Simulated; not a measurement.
TiPbO₃: reading a single point

```xyz
10
Lattice="7.9010 0.0000 0.0000 0.0000 3.9505 0.0000 0.0000 0.0000 4.1333" Properties=species:S:1:pos:R:3 pbc="T T T"
Pb    0.0000    0.0000    0.0000
Pb    3.9505    0.0000    0.0000
Ti    1.9752    1.9752    2.2010
Ti    5.9257    1.9752    2.2010
O     1.9752    1.9752    0.3968
O     5.9257    1.9752    0.3968
O     1.9752    0.0000    2.4634
O     5.9257    0.0000    2.4634
O     0.0000    1.9752    2.4634
O     3.9505    1.9752    2.4634
```

Single point with r2SCAN, with U_eff = 5.88 eV on Ti d (all-electron-ortho-atomic projectors), collinear spin. Cutoff 500 eV, PAW datasets, 3×5×4 Γ-centred k mesh, fermi-dirac filling (width 0.1 eV).

The state carries no moments; the state need not be the lowest.

Which orbitals make up the band edges?

Within 0.7 eV of the edges, the states project mainly on O p (82 %) and Pb s (12 %) below the gap and on Ti d (83 %) above it.

How is the charge shared?

Bader charges in e: Ti +2.50, Pb +1.42, O -1.33 to -1.27. In the mean Ti gives up most and O takes most.

Where is the largest force?

The largest is on Pb1 (and as large on other atoms): 0.33 eV/Å, components (0.00, 0.00, -0.33). It makes 50° with the line to a nearest neighbour, O7 at 2.59 Å.

Describe some of the short contacts.

Ti–O at 1.80 Å: least valence density 1.08 e/Å³ and ELF 0.29 there. Pb–O at 2.59 Å: least valence density 0.25 e/Å³ and ELF 0.14 there, a closed-shell (ionic or weak) contact. These are pseudo-fields; inside the PAW spheres they differ from the all-electron ones.

Is the cell too large or too small?

The pressure is -2.5 GPa (compression positive), so with the atoms held at these fractions the cell would first shrink. The principal stresses -2.9, -2.9, -1.7 GPa differ, so its shape would change too.

Metal or insulator? Give the gap.

The gap is 3.07 eV, direct at the points sampled.

Origin: a database entry at a rescaled volume. Caveats: the input typed no starting moments; no spin-orbit coupling, which can shift this gap by tenths of an eV.

It took 64 s on 2 threads of Intel(R) Xeon(R) Platinum 8488C (Sapphire Rapids), on a shared host, peak memory 1.4 GiB, starting from a saved density. The time holds forces, stress, Bader, DOS, bands, ELF.
